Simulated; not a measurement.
# LuRu3B2 (LuB2Ru3-type): zero-pressure volume and bulk modulus with BLYP

An exercise on one series of results from a longer session: the logs are not shown, and one member is left open.

Program: an electronic-structure code. Level of theory: DFT BLYP, scalar-relativistic, plane waves, PAW. These are calculated values, not measurements.

## The structure to begin with

It takes space group P6/mmm (No. 191, hexagonal). Conventional cell: a = 5.447 Å, b = 5.447 Å, c = 3.008 Å, α = 90.00°, β = 90.00°, γ = 120.00°. Lu (site symmetry 6/mmm) has 2 Lu at 3.01 Å and 12 Ru at 3.11 Å and 6 B at 3.14 Å as nearest neighbours. Around B (site symmetry -6m2) lie 6 Ru at 2.18 Å and 3 Lu at 3.14 Å. Ru (site symmetry mmm) has 4 B at 2.18 Å as nearest neighbours.

Coordinates:

```cif
data_structure
_symmetry_space_group_name_H-M 'P 1'
_symmetry_Int_Tables_number 1
_cell_length_a 5.4465
_cell_length_b 5.4465
_cell_length_c 3.0077
_cell_angle_alpha 90.000
_cell_angle_beta 90.000
_cell_angle_gamma 120.000
_cell_volume 77.27
loop_
_atom_site_label
_atom_site_type_symbol
_atom_site_fract_x
_atom_site_fract_y
_atom_site_fract_z
_atom_site_occupancy
Lu1 Lu 0.00000 0.00000 0.00000 1
B1 B 0.33333 0.66667 0.00000 1
B2 B 0.66667 0.33333 0.00000 1
Ru1 Ru 0.50000 0.00000 0.50000 1
Ru2 Ru 0.50000 0.50000 0.50000 1
Ru3 Ru 0.00000 0.50000 0.50000 1
```

An earlier run on this cell at PBE gave 3.02 GPa at 12.878 Å³/atom (6×6×8 mesh), metallic. The cell is compressed at this level.

The first run:

input.yaml

```yaml
crystal:
  lattice:
    - [5.4465315905, 0.0, 0.0]
    - [-2.7232657952, 4.7168347199, 0.0]
    - [0.0, 0.0, 3.0076617006]
  atoms:
    - { symbol: Lu, position: [0.0, 0.0, 0.0] }
    - { symbol: B, position: [0.3333333333, 0.6666666667, 0.0] }
    - { symbol: B, position: [0.6666666667, 0.3333333333, 0.0] }
    - { symbol: Ru, position: [0.5, 0.0, 0.5] }
    - { symbol: Ru, position: [0.5, 0.5, 0.5] }
    - { symbol: Ru, position: [0.0, 0.5, 0.5] }
basis:
  ecutwfc: 420
  ecutrho_ratio: 4
kpoints:
  mp_grid: { grid: [6, 6, 8] }
hamiltonian:
  xc: blyp
scf:
  occupations: { method: gaussian, width: 0.05 }
output:
  forces: true
  stress: true
  eigenvalues: true
relax:
  f_tol: 0.02
  max_steps: 40
  cell: { stress_tol: 0.2, fix: [volume] }
```

Launch:

```bash
dft run input.yaml --threads 8 --pin off --max-ram 12288MiB --backend cpu --events-out ev --progress --plain --runs-dir out
```

Steps of the session up to this table: At the given cell; Stepping to 13.895 Å³/atom; Stepping to 13.561 Å³/atom; Volume × 0.98 of the new zero; Volume × 1.02 of the new zero; Volume × 0.96 of the new zero; Volume × 1.04 of the new zero.

One of the session's tables, all rows but one given; the rest of the session is left out.

It belongs to the step «Energy and pressure against volume». 

```
volume (Å³/atom)  energy (meV/atom)  pressure (GPa)
          13.019              14.91            9.14
          13.290                  ?               ?
          13.561               0.00            0.02
          13.832               3.33           -3.85
          14.103              12.86           -7.32
```

**Question.** Estimate the row for volume (Å³/atom) = 13.290.

Worked estimate for «energy (meV/atom)». A straight line through the neighbours (13.019, 14.91) and (13.561, 0.00) gives 14.91 + (0.00 − 14.91) × (13.290 − 13.019) / (13.561 − 13.019) = 7.46; a parabola fitted to 3 rows on both sides gives 3.86.

As computed: energy (meV/atom): 3.60; pressure (GPa): 4.33. In «energy (meV/atom)» the line misses by +3.86 and the parabola by +0.26.

Wall times with 6 atoms in the input, where recorded: BLYP fixed-volume relaxation (7 runs), 3.1 to 4.7 s each; PBE fixed-volume relaxation, 5.3 s. They ran on 8 threads of Arm Neoverse V2. This isn't a like-for-like benchmark. The hosts were shared, and the program was a development build.
